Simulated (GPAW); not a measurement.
Crystal: C.

```xyz
2
Lattice="0.0000 1.7834 1.7834 1.7834 0.0000 1.7834 1.7834 1.7834 0.0000" Properties=species:S:1:pos:R:3 pbc="T T T"
C     2.6751    2.6751    2.6751
C     1.7834    1.7834    1.7834
```

This isn't the form of C at room conditions, which is graphite.

Program: GPAW 26.7.0. Alike in all runs: potentials or basis GPAW PAW data sets (gpaw-data 1.2.1), pw; no spin polarisation; cell as given; smearing fermi-dirac 0.05 eV.

Q: Order these runs on this cell by their band gap on the k mesh, lowest first.
A. level SCAN; k mesh 13 × 13 × 13; cutoff (eV) 800; maxiter 150; band path GXWKGLUWLK,UX; band points 100
B. level r2SCAN; k mesh 13 × 13 × 13; cutoff (eV) 800; maxiter 150; band path GXWKGLUWLK,UX; band points 100
C. level HSE06; k mesh 8 × 8 × 8; cutoff (eV) 600; maxiter 60; ranks 4
D. level vdW-DF-cx; k mesh 13 × 13 × 13; cutoff (eV) 800; maxiter 150; band path GXWKGLUWLK,UX; band points 100

A: D (4.12 eV), B (4.36 eV), A (4.54 eV), C (5.36 eV).

A k mesh can miss the band edges, odd and even meshes differently.

Timing: 4 timed runs behind this (inputs of 2 atoms) took 40 s to 27 min of wall time each, on 1 to 4 threads or MPI ranks of Arm Neoverse N1 or Intel Xeon Platinum 8259CL (Skylake/Cascade Lake). The hosts were shared with other jobs.
